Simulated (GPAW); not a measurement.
Hf:

```
Hf
1.0
     3.19670    0.00000    0.00000
    -1.59835    2.76842    0.00000
     0.00000    0.00000    5.05780
Hf
2
Direct
  0.66667 0.33333 0.75000
  0.33333 0.66667 0.25000
```

* Program: GPAW 26.7.0
* Task: relaxation of cell and atoms
* Functional: PBEsol
* Potentials or basis: PAW data sets generated in the run's folder for this functional
* Cutoff: 600 eV
* Basis: pw
* k mesh: 8 × 8 × 5
* Occupations: fermi-dirac, width 0.05 eV
* Spin: no spin polarisation

At the start: pressure -3.3 GPa; volume 22.38 Å³/atom.

Task: How do energy, volume and symmetry change on relaxing?

Result: Over 3 steps the energy falls by 6.5 meV/atom and the volume is 21.72 Å³/atom (-3.0 %); space group P6_3/mmc (No. 194, to 0.05 Å).

Step by step:
```csv
step,energy change (eV),largest force (eV/Å),pressure (GPa),volume (Å³)
1,0.0000,0.0000,-3.27,44.76
2,-0.0073,0.0000,-2.22,44.32
3,-0.0130,0.0000,0.05,43.44
```

Final structure:
```
Hf
1.0
     3.16594    0.00000    0.00000
    -1.58297    2.74179    0.00000
     0.00000    0.00000    5.00416
Hf
2
Direct
  0.66667 0.33333 0.75000
  0.33333 0.66667 0.25000
```

Caveat: the real-space grid changes only in steps as the cell moves.

Timing: the PBEsol cell relaxation behind this (2 atoms in its input) took 68 s on one thread of Arm Neoverse V1. The host was shared with other jobs, which can slow a run.
